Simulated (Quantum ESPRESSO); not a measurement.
Be2C, 3 atoms in the cell. Symmetry: Fm-3m, No. 225, cubic system. The conventional cell has a = 4.330 Å, b = 4.330 Å, c = 4.330 Å, α = 90.00°, β = 90.00°, γ = 90.00°. Around C (site symmetry m-3m) lie 8 Be at 1.87 Å. Be (site symmetry -43m) has 4 C at 1.87 Å as nearest neighbours. 

* Program: Quantum ESPRESSO 7.5
* Task: single point
* Functional: PBE0
* Potentials or basis: SG15 PBE 1.2
* Cutoff: 1197 eV
* Density cutoff: 4789 eV
* k mesh: 8 × 8 × 8
* Occupations: fixed
* Spin: no spin polarisation
* q mesh for exact exchange: 8 × 8 × 8
* Cutoff for exact exchange: 2394.6 eV
* Mixing beta: 0.5
* Most SCF iterations: 120
* SCF threshold: 1e-07 Ry

Potentials or basis: SG15 PBE 1.2.

The run is started by

```sh
$ OMP_NUM_THREADS=1 mpirun -n 4 pw.x -nk 4 -in pw.in > pw.out
```

Hardware: 4 MPI ranks on Arm Neoverse V2, on a shared host.

Problem. Estimate the wall time of this run.

Solution. It took 7.7 min on 4 MPI ranks on Arm Neoverse V2, with other jobs on the host, peak memory 5.6 GiB a rank. Counts: scf iterations 9, k pools 4, bands 10, k points 29, g dense 15353.
